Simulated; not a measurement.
Debugging a calculation of Mo2N

Someone meant to compute Mo2N with PBE, plane waves and PAW and wrote this input.

```yaml
crystal:
  lattice:
    - [-2.1, 2.1, 4.0]
    - [2.1, -2.1, 4.0]
    - [2.1, 2.1, -4.0]
  atoms:
    - { symbol: Mo, position: [0.258, 0.258, 0.0] }
    - { symbol: Mo, position: [0.008, 0.508, 0.5] }
    - { symbol: Mo, position: [0.492, 0.992, 0.5] }
    - { symbol: Mo, position: [0.742, 0.742, 0.0] }
    - { symbol: "N", position: [0.0, 0.0, 0.0] }
    - { symbol: "N", position: [0.75, 0.25, 0.5] }
basis:
  ecutwfc: 420
kpoints:
  mp_grid: { grid: [12, 12, 12] }
hamiltonian:
  xc: pbe
scf:
  occupations: { method: gaussian, width: 0.1 }
  max_iter: 2
  convergence: { accept_max_iter: true }
  initial_density: { chi_scale: 0, normalization: atom }
output:
  forces: true
  stress: true
  eigenvalues: true
```

Command:

```bash
dft run input.yaml --threads 1 --pin off --max-ram 2560MiB --backend cpu --events-out ev --progress --plain --runs-dir out
```

The program printed (HF is the Harris–Foulkes energy, dr2 the density residual in eV):

```text
Warning: output.stress: scf.convergence.accept_max_iter lets an SCF close with its threshold on dr2 unmet. What such a close leaves in the stress no threshold then bounds, and a free energy that looks settled does not show it. To mend it, remove scf.convergence.accept_max_iter
Pseudopotential: Mo, paw, valence charge 14, recommended cutoff 420 eV (normal)
Pseudopotential: N, paw, valence charge 5, recommended cutoff 420 eV (normal)
Crystal: 6 atoms, lattice volume = 70.560 Å³
Basis set: ecut = 420 eV, 1345 PW (Γ), exchange–correlation on 72×72×72 points (8 copies of the dense FFT grid, shifted against one another)
Bands: 40, of which v1, the nominal top of the filled ones, is band 33 counted from 1 (32 counted from 0)
Symmetry: 16 space group operations
Space group: I41/amd (ITA 141), of the structure as read, at distance tolerance 4.1e-5 Å
k-points: 163 of 1728
Initial density: superposition of atomic densities
SCF iter   1: HF=-20600.797459 eV  Δρ=1.78e-1  dr2=2.66e1
SCF iter   2: F=-20591.273669 eV  HF=-20594.790680 eV  Δρ=7.25e-2  dr2=4.42e0
stopped at the declared iteration budget: scf.max_iter = 2 spent with dr2 = 4.4e0 eV against the standard gate 1.0e-7 eV (scf.convergence.accept_max_iter; the run is reported unconverged — every observable carries the unconverged density's error)
SCF 1 stopped at its iteration budget after 2 iterations (unconverged): F = -20591.273669 eV  dr2 = 4.42e0
SCF stopped at the declared iteration budget after 2 iterations (unconverged)
Free energy (F): -20591.273669 eV
E sigma→0 (E₀):  -20591.263581 eV
Entropy (-TS):   -0.020177 eV (-3.363 meV/atom)
Fermi energy:    21.990155 eV
--- Forces (eV/Å), atoms counted from 1 ---
  atom   1  Mo     0.00000000    -0.00000000     0.29157496
  atom   2  Mo     0.00000000    -0.00000000     0.29157496
  atom   3  Mo     0.00000000    -0.00000000    -0.29157496
  atom   4  Mo     0.00000000    -0.00000000    -0.29157496
  atom   5  N      0.00000000     0.00000000     0.00000000
  atom   6  N      0.00000000     0.00000000     0.00000000
--- Stress (GPa, compression-positive) ---
       16.514833      -0.000000       0.000000
       -0.000000      16.514833      -0.000000
        0.000000      -0.000000      18.833901
  P = ⅓ Tr σ = 17.2879 GPa (172.879 kbar)
```

Task: Name the fault and the cure.

Result: The fault is an unconverged density accepted at the iteration limit. The numbers come from a density that isn't self-consistent. The cure is a higher limit and no acceptance.

Mended input, as a difference (which also takes the starting density of the reference run):

```diff
 scf:
-  max_iter: 2
-  convergence: { accept_max_iter: true }
-  initial_density: { chi_scale: 0, normalization: atom }
```

Result of the mended run: a largest force of 0.397 eV/Å, no gap.

The mended run took 37 s on 1 thread of Arm Neoverse V2 (shared host), peak memory 0.55 GiB.